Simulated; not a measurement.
## Structures of TiGa: which is lowest?

Plane-wave DFT with scalar-relativistic PAW potentials, cutoff 420 eV, Γ-centred meshes chosen by cell and gap, Gaussian smearing with energies taken to zero width. Every cell was relaxed (cell and atoms) in a run of its own, within the symmetry of its start. Functional: PBEsol.

Relaxed structures (starts from databases or built by putting these elements on another compound's sites):
A. P4/mmm, 2 atoms in the computed cell, a = 2.777 Å, c = 3.916 Å; sites (symmetry × multiplicity) Ti 4/mmm × 1, Ga 4/mmm × 1; start: database
B. Fm-3m, 2 atoms in the computed cell, a = 5.152 Å; sites (symmetry × multiplicity) Ti m-3m × 4, Ga m-3m × 4; start: built

Problem. Rank them by energy. Could pressure change the order?

Solution.
| structure | group | E − E(lowest) (meV/atom) | V (Å³/atom) | gap on mesh (eV) |
| --- | --- | --- | --- | --- |
| A | P4/mmm | 0.0 | 15.10 | 0.00 |
| B | Fm-3m | 420 | 17.10 | 0.00 |

A is lowest, 420 meV/atom under B. The lowest is also the densest of these, so pressure wouldn't bring one of the others in at first order. Other structures may lie lower than all of these, and vibrations aren't counted.

Timing: of two timed runs behind this (PBEsol cell relaxation; inputs of 2 atoms), the shorter needed 13 s of wall time and the longer 36 s, on 1 to 2 threads of Arm Neoverse N1 or Arm Neoverse V2. The hosts were shared, and the program was a development build.
